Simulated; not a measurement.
The cell comes from COD entry 1523568, which wasn't checked; take it as a given geometry.

ScPd3: DFT, PBEsol, PAW with the program's default frozen-core files, scalar-relativistic.

Command: `dft run input.yaml --threads 1 --pin off --max-ram 4096MiB --backend cpu --events-out ev --progress --plain --runs-dir out` The run took 15 s on 1 thread of Intel(R) Xeon(R) 6975P-C (Granite Rapids), on a shared host, peak memory 0.49 GiB.

```yaml
crystal:
  lattice:
    - [3.969, 0.0, 0.0]
    - [0.0, 3.969, 0.0]
    - [0.0, 0.0, 3.969]
  atoms:
    - { symbol: Sc, position: [0.0, 0.0, 0.0] }
    - { symbol: Pd, position: [0.0, 0.5, 0.5] }
    - { symbol: Pd, position: [0.5, 0.0, 0.5] }
    - { symbol: Pd, position: [0.5, 0.5, 0.0] }
kpoints:
  mp_grid: { grid: [8, 8, 8] }
  band_path:
    path:
      - [0.0, 0.0, 0.0]
      - [0.0, 0.5, 0.0]
      - [0.5, 0.5, 0.0]
      - [0.0, 0.0, 0.0]
      - [0.5, 0.5, 0.5]
      - [0.0, 0.5, 0.0]
      - [0.5, 0.5, 0.5]
      - [0.5, 0.5, 0.0]
    npoints: 14
scf:
  occupations: { method: fermi_dirac, width: 0.05 }
hamiltonian:
  xc: pbesol
  pseudopotentials: { kind: paw }
output:
  forces: true
  stress: true
  eigenvalues: true
  efg: { contact_densities: true }
  populations: true
  bader: true
  dos: { projected: true, de: 0.2, e_range: [-14, 8] }
  write_density: true
  write_potential: true
  elf: true
  volumetric_format: npy
```

Output:

```
Pd: output.efg is read without spin–orbit coupling, which moves field gradients at and beside such atoms by some per cent and up to a factor of two; PAW files take it under magnetization.noncollinear and magnetization.spin_orbit
Engine: dft
Pseudopotentials: kind: paw
Pseudopotential: Sc, paw, valence charge 11, recommended cutoff 420 eV (normal)
Pseudopotential: Pd, paw, valence charge 18, recommended cutoff 420 eV (normal)
Functional definition: PBEsol
  exchange = pbesol_x
  correlation = pbesol_c
Crystal: 4 atoms, lattice volume = 62.524 Å³
Basis set: ecut = 420 eV, 1213 PW (Γ), exchange–correlation on 54×54×54 points (8 copies of the dense FFT grid, shifted against one another)
Bands: 39, of which v1, the nominal top of the filled ones, is band 33 counted from 1 (32 counted from 0)
Symmetry: 48 space group operations
Space group: Pm-3m (ITA 221), of the structure as read, at distance tolerance 4.0e-5 Å
k-points: 35 of 512
Non-local potential: Sc, projectors of the file, l = 0: 3, l = 1: 2, l = 2: 3, l = 3: 1
Non-local potential: Pd, projectors of the file, l = 0: 2, l = 1: 2, l = 2: 2, l = 3: 1
PAW form: soft (Blöchl's): semilocal exchange-correlation on the pseudo side does not see the compensation charge
PAW frozen core: Sc, regenerated for the run's functional, and the local potential with it (the file was generated under x = pbe(κ = 0.804, μ = 0.2195149727645171), c = pbe(β = 0.06672455060314922))
PAW frozen core: Pd, regenerated for the run's functional, and the local potential with it (the file was generated under x = pbe(κ = 0.804, μ = 0.2195149727645171), c = pbe(β = 0.06672455060314922))
PAW one-centre angular grid: Sc, 590 points (default); XC on 64 Gauss nodes
PAW one-centre angular grid: Pd, 590 points (default); XC on 64 Gauss nodes
Initial density: superposition of atomic densities (neutral atoms: chi_scale 0, normalization atom), corrected by the library's trained network
Initial wavefunctions: pseudopotential atomic-orbital guess
Functional: x = pbesol(κ = 0.804, μ = 0.12345679012345678), c = pbesol(β = 0.046)
SCF iter   1: F=—  HF=-22834.808032 eV  |F-HF|=—  |Δ(HF+E_count)|=         —  Δρ=1.38e-2  dr2=1.58e-1  ethr=1.77e-3  ⟨swp⟩=5.3  Hψ=4715  notcnv=0
preconditioner: auto → Kerker (q_TF=auto, 2.746 Å⁻¹)  [metal: Δε(μ)=0.036 eV  Ē_g=9.316 eV  σ=0.050 eV  W_gap=0.18  n_scr=26 (ndim 8)  ℏωp=29.3 eV  f_vac=0.000  D(μ)=3.26/eV (n_scr^D=26)]
SCF iter   2: F=—  HF=-22834.788693 eV  |F-HF|=—  |Δ(HF+E_count)|=   1.93e-2  Δρ=4.97e-3  dr2=2.61e-2  ethr=2.43e-4  ⟨swp⟩=2.0  Hψ=1815  notcnv=0  defer=42
SCF iter   3: F=—  HF=-22834.785438 eV  |F-HF|=—  |Δ(HF+E_count)|=   3.25e-3  Δρ=1.29e-3  dr2=2.16e-3  ethr=4.02e-5  ⟨swp⟩=1.3  Hψ=1358  notcnv=0  defer=42
SCF iter   4: F=—  HF=-22834.785131 eV  |F-HF|=—  |Δ(HF+E_count)|=   3.08e-4  Δρ=2.57e-4  dr2=5.49e-5  ethr=3.32e-6  ⟨swp⟩=1.7  Hψ=1565  notcnv=0  defer=42
SCF iter   5: F=—  HF=-22834.785062 eV  |F-HF|=—  |Δ(HF+E_count)|=   6.82e-5  Δρ=5.82e-5  dr2=2.29e-6  ethr=8.45e-8  ⟨swp⟩=2.0  Hψ=1860  notcnv=0  defer=42
SCF iter   6: F=-22834.785062 eV  HF=-22834.785062 eV  |F-HF|=1.32e-8  |Δ(HF+E_count)|=   1.95e-7  Δρ=7.44e-6  dr2=3.43e-8  ethr=1.54e-10  ⟨swp⟩=8.9  Hψ=8522  notcnv=0
SCF 1 converged in 6 iterations: F = -22834.785062 eV  dr2 = 3.43e-8
  greatest PAW one-centre occupation: 0.999 electrons in one spin orbital (limit 2), on the Pd atom at site 1 (counted from 0), in its partial waves of l = 0
NSCF: frozen V_eff on 99 k-points
SCF converged after 6 iterations
Free energy (F): -22834.785062 eV
Harris-Foulkes:  -22834.785062 eV  (|F-HF|=1.32e-8)
Internal energy: -22834.763392 eV  (E = F + TS)
E sigma→0 (E₀):  -22834.774227 eV
Entropy (-TS):   -0.021670 eV (-5.417 meV/atom)
Fermi energy:    17.655855 eV
--- Per-component energies (eV) ---
  E_band       = -601.132947
  E_kinetic    = 1806.558379
  E_local      = -6424.487662  (includes V_loc(G=0)·N_el)
  E_nonlocal   = 737.863096
  E_hartree    = 2575.052643
  E_xc         = -609.392719
  E_vxc        = -766.043376  (∫ρ·V_xc dr)
  E_paw        = -11986.242778  (= ΣΔE_a)
  E_vpaw       = -1105.117507  (= ΣTr[D̂ρ^β])
  E_aug_tail   = 0.000643  (compensation charges beyond the density's cutoff)
  E_ewald      = -8935.151592
  E_core_change = 1.036597  (= ΣΔE_core)
  E_smearing   = -0.021670  (= −TS)
  E_closure    = 0.000000  (closes the sum)
  Σ components = -22834.785062   (vs F -22834.785062, Δ=0.00e0)
--- Forces (eV/Å), atoms counted from 1 ---
  atom   1  Sc     0.00000000    -0.00000000     0.00000000
  atom   2  Pd     0.00000000    -0.00000000     0.00000000
  atom   3  Pd     0.00000000    -0.00000000     0.00000000
  atom   4  Pd     0.00000000     0.00000000    -0.00000000
  max |Σ_I F_I| component: 2.05e-28 eV/Å
--- Stress (GPa, compression-positive) ---
       -3.268988       0.000000       0.000000
        0.000000      -3.268988       0.000000
        0.000000       0.000000      -3.268988
  P = ⅓ Tr σ = -3.2690 GPa (-32.690 kbar)
--- PAW observables at the nuclei: V_zz in 10²¹ V/m², potentials from the cell's mean, atoms counted from 1 ---
  atom   1  Sc V_zz =    +0.000000   η = 0.0000   by run symmetry: forbidden
            electrostatic potential = -2377.986193 V   contact ρ = 48432.531966 e/Å³
  atom   2  Pd V_zz =    -6.934850   η = 0.0000   by run symmetry: allowed
            electrostatic potential = -7253.178310 V   contact ρ = 864359.372850 e/Å³
  atom   3  Pd V_zz =    -6.934850   η = 0.0000   by run symmetry: allowed
            electrostatic potential = -7253.178310 V   contact ρ = 864359.372850 e/Å³
  atom   4  Pd V_zz =    -6.934850   η = 0.0000   by run symmetry: allowed
            electrostatic potential = -7253.178310 V   contact ρ = 864359.372850 e/Å³
--- Band table (eV; the first three rows and the last of 35) ---
  k-point 0: bands = ["-66.3260", "-66.2838", "-66.2838", "-32.1715", "-32.1715", "-32.1715", "-32.0684", "-32.0684", "-32.0684", "-31.9140", "-31.9140", "-31.9140", "-31.2746", "-9.9957", "-9.9957", "-9.9957", "10.9134", "12.6995", "12.8493", "12.8493", "13.1212", "13.1212", "13.1212", "15.4032", "15.4032", "15.4032", "16.7459", "16.7459", "17.3718", "17.8039", "17.8039", "17.8039", "20.7099", "20.7099", "20.9729", "20.9729", "20.9729", "21.7044", "21.7044"]
  k-point 1: bands = ["-66.3246", "-66.2852", "-66.2837", "-32.1668", "-32.1668", "-32.1666", "-32.0698", "-32.0698", "-32.0688", "-31.9231", "-31.9174", "-31.9174", "-31.2707", "-10.0027", "-9.9966", "-9.9966", "11.0985", "12.8008", "12.9262", "12.9809", "13.1827", "13.2210", "13.2210", "15.3181", "15.4454", "15.4454", "16.6340", "16.7587", "17.2610", "17.4292", "17.4292", "17.8042", "19.8102", "20.6065", "20.6065", "20.6183", "21.0896", "21.6879", "22.3987"]
  k-point 2: bands = ["-66.3206", "-66.2891", "-66.2837", "-32.1541", "-32.1541", "-32.1532", "-32.0741", "-32.0741", "-32.0697", "-31.9463", "-31.9259", "-31.9259", "-31.2614", "-10.0193", "-9.9987", "-9.9987", "11.6258", "13.0679", "13.1246", "13.3458", "13.3549", "13.5152", "13.5152", "15.0892", "15.5287", "15.5287", "16.3320", "16.6575", "16.6575", "16.7550", "16.9736", "17.8049", "18.2692", "20.0897", "20.0897", "20.3953", "20.9276", "21.6499", "23.6791"]
  k-point 34: bands = ["-66.2977", "-66.2977", "-66.2977", "-32.1863", "-32.1863", "-32.1863", "-32.1762", "-31.9896", "-31.9896", "-31.9896", "-31.8880", "-31.8880", "-31.2703", "-10.0192", "-10.0192", "-10.0192", "12.8911", "12.9032", "12.9032", "12.9032", "14.7505", "14.7505", "14.7505", "15.4940", "15.4940", "15.4940", "15.8083", "15.8083", "17.4667", "17.4667", "17.4667", "18.5198", "18.7582", "18.7582", "18.7582", "20.2178", "20.2178", "20.2178", "21.3456"]
--- Löwdin populations: 4 sites ---
  site symbol       q [e]
     0     Sc     11.5848
     1     Pd     17.3819
     2     Pd     17.3819
     3     Pd     17.3819
  spilling = 0.019530 (of n_electrons = 65.000000)
--- Bader charges: 4 sites ---
  site symbol  charge [e]  shift [e]
     0     Sc      1.5708     0.0005
     1     Pd     -0.5236     0.0002
     2     Pd     -0.5236     0.0002
     3     Pd     -0.5236     0.0002
  estimated error of the sums over rays = 1.9e-4 e
```

populations.tsv:

```
# site	symbol	l	j	q
# orbitals = lowdin
# n_electrons = 65.000000
# spilling = 0.019530
0	Sc	0_3S	-	1.992477
0	Sc	0_4S	-	1.508050
0	Sc	1_3P	-	5.997904
0	Sc	2_3D	-	2.086407
1	Pd	0_4S	-	1.993227
1	Pd	1_4P	-	5.993446
1	Pd	2_4D	-	9.395240
2	Pd	0_4S	-	1.993227
2	Pd	1_4P	-	5.993446
2	Pd	2_4D	-	9.395240
3	Pd	0_4S	-	1.993227
3	Pd	1_4P	-	5.993446
3	Pd	2_4D	-	9.395240
```

bader_charges.tsv:

```
# site	symbol	x_ang	y_ang	z_ang	partial_charge_e	electrons	volume_ang3	relative_density_drop	shared_charge_e	partial_wave_shift_e
# quadrature_error_electrons = 1.9e-4
0	Sc	0.0000	0.0000	0.0000	1.57081	19.42919	10.07	-	1.57081	0.00047
1	Pd	0.0000	1.9845	1.9845	-0.52361	46.52361	17.48	-	-0.52361	0.00016
2	Pd	1.9845	0.0000	1.9845	-0.52360	46.52360	17.48	-	-0.52360	0.00016
3	Pd	1.9845	1.9845	0.0000	-0.52360	46.52360	17.48	-	-0.52360	0.00016
```

Spin polarisation is left out, and whether a magnetic state lies lower isn't shown here.
